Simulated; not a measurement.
Crystal: LuNiC2.

```
Lu Ni C
1.0
     3.44770    0.00000    0.00000
     0.00000    2.22836    2.95700
     0.00000   -2.22836    2.95700
Lu Ni C
1 1 2
Cartesian
  0.0000 0.0000 5.9035
  1.7239 0.0000 2.3000
  1.7239 -0.6870 4.1335
  1.7239 0.6870 4.1335
```

The cell is a database's computed one.

Base run:

| Item | Value |
| --- | --- |
| Program | unnamed code |
| Functional | LDA |
| Potentials or basis | built-in PAW |
| Cutoff | 420 eV |
| Density cutoff | 1680 eV |
| k mesh | 6 × 6 × 6 |
| Occupations | fermi-dirac, width 0.05 eV |
| Spin | collinear spin, ferromagnetic start |
| Starting moments | [0.0, 1.0, 0.0, 0.0] μB |

Its results: band gap on the k mesh none (metal or under the smearing width); pressure -8.1 GPa; net moment 0.00 μB per cell; largest force 0.115 eV/Å.

The run is repeated on the same cell with these changes: functional from LDA to PBEsol. What comes out?

Band gap on the k mesh none (metal or under the smearing width); pressure -2.4 GPa; net moment 0.00 μB per cell; largest force 0.137 eV/Å.

PBEsol binds less tightly than LDA, so the same cell stands under more pressure.

Caveats: spin-orbit coupling is left out, which moves the levels of the heavy elements; the PAW data sets come from PBE, with cores solved anew for the run's functional, which leaves a small shift of forces and pressure.

Not every run made on this cell is shown here.

Wall times with 4 atoms in the input: PBEsol band structure, 31 s; LDA band structure, 39 s. They ran on 2 threads of Arm Neoverse V2. Launch command: `dft run input.yaml --threads 2 --pin off --max-ram 5632MiB --backend cpu --events-out ev --progress --plain --runs-dir out`. The times give a sense of scale, and aren't a controlled comparison. The hosts were shared, so the times are rough. The program was a development build.
